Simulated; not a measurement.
## MnO2 (P4_2/mnm)

The calculation used DFT PBE, scalar-relativistic, plane waves, PAW.

Settings: cutoff 420 eV, Γ-centred mesh 8×8×12 on the computed 6-atom cell, Gaussian smearing of 0.10 eV; collinear spin from starting moments 2.63 2.63 0 0 0 0 μB.

The structure is relaxed at this level of theory with its symmetry kept.

Symmetry: P4_2/mnm, No. 136, tetragonal system. The conventional cell has a = 4.450 Å, b = 4.450 Å, c = 2.877 Å, α = 90.00°, β = 90.00°, γ = 90.00°. Mn (site symmetry mmm) is surrounded by 6 O at 1.89 to 1.92 Å. O (site symmetry m2m) is surrounded by 3 Mn at 1.89 to 1.92 Å.

| Quantity | Value |
| --- | --- |
| Volume per atom | 9.49 Å³ |
| Formation energy from the elements' standard states (uncorrected) | -1.641 eV/atom |
| Kohn–Sham band gap | none (metal) |
| Density of states at the Fermi level | 0.04 states/eV per cell (so small that it hangs on the mesh: a semimetal, or crossings between mesh points) |
| Löwdin character within 0.5 eV of the Fermi level | Mn 3d 59 %, O 2p 38 % |
| Bader charges (e) | Mn (2 in the cell) 1.92, O (4 in the cell) -0.96 |
| Total moment | 6.00 μB per cell |
| Site moments (μB; atoms counted from 1 over the whole cell) | Mn (atom 1) 2.39, Mn (atom 2) 2.39, O (atom 3) 0.10, O (atom 4) 0.10, O (atom 5) 0.10, O (atom 6) 0.10 |

The run saw a state lower than the one given here. Moments started parallel, and an antiferromagnetic order may lie lower.

Only this magnetic start was tried.

Timing: 3 timed runs behind this (inputs of 2 to 29 atoms) took 39 to 96 s of wall time each, on 1 to 10 threads of Arm Neoverse V2 or Intel Xeon Platinum 8259CL (Skylake/Cascade Lake), where recorded. Launch command of the longest: `dft run input.yaml --threads 10 --pin off --max-ram 40960MiB --backend cpu --events-out ev --progress --plain --runs-dir out`. Some hosts were shared, so the times are rough. The program was a development build.
